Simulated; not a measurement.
CsCuO (Cmcm) from LDA to hybrids

All numbers come from a PAW code. Non-magnetic throughout; all numbers are computed.

Structure: a 6-atom cell of CsCuO started from a crystallographic database, at its r2SCAN minimum. Space group Cmcm (No. 63), orthorhombic; a = 5.962 Å, b = 10.532 Å, c = 4.989 Å in the conventional setting, 26.11 Å³ an atom. Cs has 4 O at 3.05–3.18 Å; Cu has 2 O at 1.82 Å and 2 Cu at 2.49 Å; O has 2 Cu at 1.82 Å and 4 Cs at 3.05–3.18 Å.

```
Cs Cu O
1.0
     4.98931    0.00000    0.00000
     0.00000    5.26612    2.98101
     0.00000   -5.26612    2.98101
Cs Cu O
2 2 2
Direct
  0.25000 0.31526 0.68941
  0.75000 0.68941 0.31526
  0.00000 0.00233 0.00233
  0.50000 0.00233 0.00233
  0.25000 0.87714 0.12752
  0.75000 0.12752 0.87714
```

Relaxed lattice by functional, symmetry kept:

| functional | k mesh | a (Å) | b (Å) | c (Å) | volume (Å³/atom) |
| --- | --- | --- | --- | --- | --- |
| PBE | 4×4×4 | 6.008 | 10.705 | 5.113 | 27.40 |
| r2SCAN | 4×4×4 | 5.962 | 10.532 | 4.989 | 26.11 |
| PBEsol | 4×4×4 | 5.892 | 10.400 | 4.971 | 25.39 |
| LDA | 4×4×4 | 5.797 | 10.156 | 4.872 | 23.90 |

On this one geometry the levels give:

| level | k mesh | gap (eV) | kind | edges | least direct gap (eV) |
| --- | --- | --- | --- | --- | --- |
| LDA | 6×6×6 | 1.02 | indirect | Γ → (0, -0.115, 0.109) | 1.03 |
| PBE | 6×6×6 | 1.11 | indirect | Γ → Γ–Y (0.20) | 1.12 |
| PBE+SOC | 6×6×6 | 1.11 | indirect | Γ → (0, -0.115, 0.109) | 1.12 |
| r2SCAN | 6×6×6 | 1.30 | indirect | Γ → (0, -0.115, 0.109) | 1.32 |
| HSE06 | 4×4×4 | 2.25 | indirect | Γ → (0, -0.115, 0.109) | 2.27 |
| DDH-PBE0 | 4×4×4 | 2.95 | indirect | Γ → (0, -0.115, 0.109) | 2.96 |
| PBE0 | 4×4×4 | 2.97 | indirect | Γ → (0, -0.115, 0.109) | 2.99 |
| Hartree-Fock | 4×4×4 | 8.88 | indirect | Γ → Γ–S (0.50) | 8.96 |

PBE, PBE+SOC: smearing of 0.02 eV; the others have fixed occupations.
Wave cutoffs: 420 eV, 500 eV (r2SCAN).
Points off the special ones are mesh points or PBE's searched band edges, reused at the other levels.

The HSE06 gap is indirect, 2.25 eV (Γ to k = (0, -0.115, 0.109)), below the direct gap of 2.27 eV at Γ–Y (0.20 of the way from Γ). Least and direct gap differ so little that the kind isn't settled. Spin-orbit coupling changes the PBE gap by 0.00 eV, to 1.11 eV.

r2SCAN covers 17 % of the step from PBE to HSE06. Spin-orbit coupling moves the least or the direct gap by up to 0.01 eV, so it can be left out where a tenth of an eV counts. Direct and least gap lie within 0.04 eV at some levels, so the kind of gap isn't settled.

Only the levels marked +SOC include spin-orbit coupling.

Coordinates of k points refer to the reciprocal vectors of the primitive cell of the runs.

The meshes of the hybrids are coarse, so their gaps aren't converged to the digits shown.

Timing: 13 timed runs behind this (inputs of 6 atoms) took 7.2 s to 4.6 min of wall time each (median 41 s), on 2 threads of AMD EPYC 7R13 (Zen 3), plus one NVIDIA H100 GPU for 5 of the runs. Among them: LDA single point, 7.2 s on 2 threads; r2SCAN single point, 16 s on 2 threads; PBEsol relaxation, 29 s on 2 threads; LDA relaxation, 41 s on 2 threads; r2SCAN relaxation, 50 s on 2 threads; PBE0 single point, 1.9 min on one NVIDIA H100 GPU, with 2 threads. Each time covers all that its run computed. The hosts were shared, so the times are rough. The program was a development build.
